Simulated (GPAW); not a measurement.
The system is ScF3.

```
CELL_PARAMETERS angstrom
4.01245 0.00000 0.00000
0.00000 4.01245 0.00000
0.00000 0.00000 4.01245
ATOMIC_POSITIONS crystal
Sc 0.00000 0.00000 0.00000
F 0.00000 0.00000 0.50000
F 0.00000 0.50000 0.00000
F 0.50000 0.00000 0.00000
```

- Program: GPAW 26.7.0
- Task: relaxation of cell and atoms
- Functional: revPBE
- Dispersion: D3
- Potentials or basis: the program's PAW data sets (release 1.2.1) made for this functional
- Cutoff: 800 eV
- Basis: pw
- k mesh: 7 × 7 × 7
- Occupations: fermi-dirac, width 0.05 eV
- Spin: no spin polarisation

At the start: pressure 3.1 GPa; volume 16.15 Å³/atom.

Task: How do energy, volume and symmetry change on relaxing?

Result: Over 3 steps the energy falls by 9.2 meV/atom and the volume is 16.64 Å³/atom (+3.1 %); space group Pm-3m (No. 221, to 0.05 Å).

The path:
| step | energy change (eV) | largest force (eV/Å) | pressure (GPa) | volume (Å³) |
| --- | --- | --- | --- | --- |
| 1 | 0.0000 | 0.0000 | 3.07 | 64.60 |
| 2 | -0.0061 | 0.0000 | 2.73 | 64.81 |
| 3 | -0.0368 | 0.0000 | 0.09 | 66.57 |

Final structure:
```yaml
crystal:
  lattice:
    - [4.05286, 0.00000, 0.00000]
    - [0.00000, 4.05286, 0.00000]
    - [0.00000, 0.00000, 4.05286]
  atoms:
    - { symbol: Sc, position: [0.00000, 0.00000, 0.00000] }
    - { symbol: F, position: [0.00000, 0.00000, 0.50000] }
    - { symbol: F, position: [0.00000, 0.50000, 0.00000] }
    - { symbol: F, position: [0.50000, 0.00000, 0.00000] }
```

Caveat: the real-space grid changes only in steps as the cell moves.

Timing: the revPBE+D3 cell relaxation behind this (4 atoms in its input) took 91 s (wall time) on one thread of Arm Neoverse V2. The host was shared, so the time is rough.
